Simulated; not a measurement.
Take a crystal in which Ga has been replaced by Tl on all its sites, with the cell rescaled by a rough guess (in some cases also distorted within its space group) and nothing relaxed:

```cif
data_structure
_symmetry_space_group_name_H-M 'P 1'
_symmetry_Int_Tables_number 1
_cell_length_a 3.4781
_cell_length_b 3.4781
_cell_length_c 3.4781
_cell_angle_alpha 90.000
_cell_angle_beta 90.000
_cell_angle_gamma 90.000
_cell_volume 42.07
loop_
_atom_site_label
_atom_site_type_symbol
_atom_site_fract_x
_atom_site_fract_y
_atom_site_fract_z
_atom_site_occupancy
Mg1 Mg 0.50000 0.50000 0.50000 1
Tl1 Tl 0.00000 0.00000 0.00000 1
```

Computed with an electronic-structure code, DFT PBEsol, scalar-relativistic, plane waves, PAW.

Cutoff 420 eV; k points 12×12×12 on the computed 2-atom cell (Γ-centred); Gaussian smearing, width 0.10 eV; no spin polarisation.

(1) What pressure does the cell carry?

(2) Is it a metal on this mesh?

(3) What is its energy against the elements in their standard states?

Spin-orbit coupling is left out, which matters for the bands of heavy elements.

## Answers

(1) The pressure is 6.4 GPa (positive in compression), so the cell would expand.

(2) Yes, a band crosses the Fermi level.

(3) -0.036 eV/atom at this unrelaxed geometry, with the elements in the same functional.

Cost: 3 timed runs behind this (inputs of 2 atoms) took 0.89 to 2.7 s of wall time each, on 1 to 4 threads (processor not recorded). Among them: PBEsol single point, 2.7 s on one thread. The program was a development build.
